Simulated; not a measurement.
**TaRu under changes of volume**

One of the cells (16.122 Å³/atom); the others are scaled copies at fixed shape and fractional positions:

```xyz
2
Lattice="1.6541 -2.3416 0.0000 1.6541 2.3416 0.0000 0.0000 0.0000 4.1624" Properties=species:S:1:pos:R:3 pbc="T T T"
Ta    1.6541    0.0000    2.0812
Ru    0.0000    0.0000    0.0000
```

The cell comes from a database or a generator and needn't be the stable form of this composition.

* Program: an electronic-structure code
* Functional: PBEsol
* Potentials or basis: built-in PAW
* Cutoff: 420 eV (not typed: the program's choice for these potentials)
* k mesh: 10 × 10 × 7
* Occupations: fermi-dirac, width 0.05 eV
* Spin: no spin polarisation

```csv
volume (Å³/atom),energy over the lowest point (meV/atom),pressure (GPa)
15.155,8.31,7.2
15.477,0.00,1.3
15.800,2.98,-4.0
16.122,16.07,-8.7
16.445,38.20,-13.0
16.767,?,?
17.090,105.83,-20.2
```

Q: What does the run at 16.767 Å³/atom give?

A: Energy over the lowest point 68.40 meV/atom; pressure -16.8 GPa.

Worked out: A Birch-Murnaghan fit of order 3 (a polynomial in V^(-2/3)) to the other rows has its minimum at 15.55 Å³/atom with B0 = V·E''(V) = 264 GPa and B' = 4.4 at fixed shape and positions, which overstates the stiffness. It gives 68.36 meV/atom at 16.767 Å³/atom, against the run's 68.40, and -dE/dV = -16.9 GPa, against -16.8.

Energies are extrapolated to zero smearing.

Caveats: the PAW data sets come from PBE, with cores solved anew for the run's functional, which leaves a small shift of forces and pressure.

Timing: 7 timed runs behind this (PBEsol single point; inputs of 2 atoms) took 9.9 to 17 s of wall time each (median 13 s), on 2 threads of Intel Xeon at 2.5 GHz (Skylake/Cascade Lake). Launch command: `dft run input.yaml --threads 2 --pin off --max-ram 5632MiB --backend cpu --events-out ev --progress --plain --runs-dir out`. The hosts were shared with other jobs. The program was a development build.
